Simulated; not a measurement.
SrFeO3: the effect of functional

Crystal: SrFeO3.

```
Sr Fe O
1.0
     3.82881    0.00000    0.00000
     0.00000    3.82881    0.00000
     0.00000    0.00000    3.82881
Sr Fe O
1 1 3
Direct
  0.00000 0.00000 0.00000
  0.50000 0.50000 0.50000
  0.50000 0.50000 0.00000
  0.50000 0.00000 0.50000
  0.00000 0.50000 0.50000
```

The cell is a database's computed one.

Alike in all runs:

| Property | Result |
| --- | --- |
| Program | unnamed code |
| Task | band structure |
| Potentials or basis | all-electron LAPW, scalar-relativistic |
| Cutoff | 416 eV (chosen from the basis error) |
| Basis error allowed | 0.002 eV/atom |
| k mesh | 7 × 7 × 7 |
| Occupations | fermi-dirac, width 0.05 eV |
| Spin | collinear spin, ferromagnetic start |
| Starting moments | [0.0, 3.0, 0.0, 0.0, 0.0] μB |

**Question.** One run gave: pressure -0.2 GPa; moment 3.91 μB. Which functional did it use?
A. PBEsol
B. LDA
C. r2SCAN

**Answer.** C.

| functional | pressure (GPa) | moment (μB) |
| --- | --- | --- |
| PBEsol | -6.2 | 3.34 |
| LDA | -12.7 | 3.23 |
| r2SCAN | -0.2 | 3.91 |

Caveats: a cell with one magnetic atom can't hold antiferromagnetic order, which such compounds often take.

Wall-clock times with 5 atoms in the input: LDA band structure, 21 s; PBEsol band structure, 23 s; r2SCAN band structure, 32 s. They ran on 4 threads of Arm Neoverse V2. Each time covers all that its run computed. The hosts were shared, and the program was a development build.
